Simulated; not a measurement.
Here is a calculation.

input.yaml

```yaml
crystal:
  lattice:
    - [5.26, 0.0, 0.0]
    - [0.0, 5.068, 0.0]
    - [0.0, 0.0, 5.077]
  atoms:
    - { symbol: Zr, position: [0.53, 0.733, 0.25] }
    - { symbol: Zr, position: [0.47, 0.267, 0.75] }
    - { symbol: Zr, position: [0.03, 0.267, 0.25] }
    - { symbol: Zr, position: [0.97, 0.733, 0.75] }
    - { symbol: O, position: [0.729, 0.463, 0.5] }
    - { symbol: O, position: [0.271, 0.537, 0.0] }
    - { symbol: O, position: [0.229, 0.537, 0.5] }
    - { symbol: O, position: [0.771, 0.463, 0.0] }
    - { symbol: O, position: [0.861, 0.932, 0.394] }
    - { symbol: O, position: [0.139, 0.068, 0.894] }
    - { symbol: O, position: [0.361, 0.068, 0.394] }
    - { symbol: O, position: [0.639, 0.932, 0.894] }
kpoints:
  mp_grid: { grid: [5, 5, 5] }
  band_path:
    path:
      - [0.0, 0.0, 0.0]
      - [0.0, 0.5, 0.0]
      - [0.0, 0.5, 0.5]
      - [0.0, 0.0, 0.5]
      - [0.0, 0.0, 0.0]
      - [0.5, 0.0, 0.0]
      - [0.5, 0.5, 0.0]
      - [0.5, 0.5, 0.5]
    npoints: 8
scf:
  occupations: { method: fermi_dirac, width: 0.05 }
hamiltonian:
  xc: pbe
  pseudopotentials: { kind: all_electron, lapw: { basis_error: 0.002 } }
output:
  forces: true
  stress: true
  eigenvalues: true
```

Potentials or basis: all-electron LAPW, scalar-relativistic.

The run is started by

```bash
$ dft run input.yaml --threads 8 --pin off --max-ram 24576MiB --backend cpu --events-out ev --progress --plain --runs-dir out
```

Task: Estimate the largest force.

Result: 0.238 eV/Å.

Task: Estimate the pressure.

Result: 6.2 GPa.

Task: What does it give for the band gap on the k mesh?

Result: 3.89 eV, indirect (least direct gap 4.07 eV).

Forces in eV/Å, atoms in the order of the input:
```
Zr   0.002  0.184  0.152
Zr  -0.002 -0.184  0.152
Zr   0.002 -0.184  0.152
Zr  -0.002  0.184  0.152
O    0.072  0.000 -0.119
O   -0.072  0.000 -0.119
O    0.072  0.000 -0.119
O   -0.072  0.000 -0.119
O    0.191  0.128 -0.033
O   -0.191 -0.128 -0.033
O    0.191 -0.128 -0.033
O   -0.191  0.128 -0.033
```

Time and hardware: a run of the PBE band structure behind this (12 atoms in its input) took 70 s (wall time) on 8 threads of Intel Xeon at 2.7 GHz, with a peak memory of 1.7 GiB. The host was shared with other jobs. The program was a development build.
